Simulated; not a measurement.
## CrSe2 under changes of volume

One of the cells (40.534 Å³/atom); the others are scaled copies at fixed shape and fractional positions:

```xyz
3
Lattice="2.9962 -1.7289 0.0000 2.9962 1.7289 0.0000 -0.9537 0.0000 11.7376" Properties=species:S:1:pos:R:3 pbc="T T T"
Se    1.0447    0.0000   10.2464
Se    3.9939    0.0000    1.4912
Cr    0.0000    0.0000    0.0000
```

- Program: an electronic-structure code
- Functional: PBE
- Potentials or basis: built-in PAW
- Cutoff: 420 eV (not typed: the program's choice for these potentials)
- k mesh: 9 × 9 × 3
- Occupations: fermi-dirac, width 0.05 eV
- Spin: collinear spin, ferromagnetic start
- Starting moments: [0.0, 0.0, 3.0] μB

```tsv
volume (Å³/atom)	energy over the lowest point (meV/atom)	largest force (eV/Å)
38.102	?	?
38.913	7.57	0.419
39.724	1.55	0.202
40.534	0.00	0.007
41.345	2.46	0.182
42.156	8.51	0.351
42.966	17.76	0.507
```

Problem. What does the run at 38.102 Å³/atom give?

Solution. Energy over the lowest point 18.57 meV/atom; largest force 0.653 eV/Å.

Worked out: A Birch-Murnaghan fit of order 3 (a polynomial in V^(-2/3)) to the other rows has its minimum at 40.43 Å³/atom with B0 = V·E''(V) = 40 GPa and B' = 4.5 at fixed shape and positions, which overstates the stiffness. It gives 18.60 meV/atom at 38.102 Å³/atom, against the run's 18.57.

Energies are extrapolated to zero smearing.

Caveats: only a ferromagnetic start was run, and an antiferromagnetic order may lie lower in energy.

Run times: 7 timed runs behind this (PBE single point; inputs of 3 atoms) needed 14 to 17 s of wall time each (median 14 s), on 2 threads of Arm Neoverse V2. Launch command: `dft run input.yaml --threads 2 --pin off --max-ram 5632MiB --backend cpu --events-out ev --progress --plain --runs-dir out`. The hosts were shared, and the program was a development build.
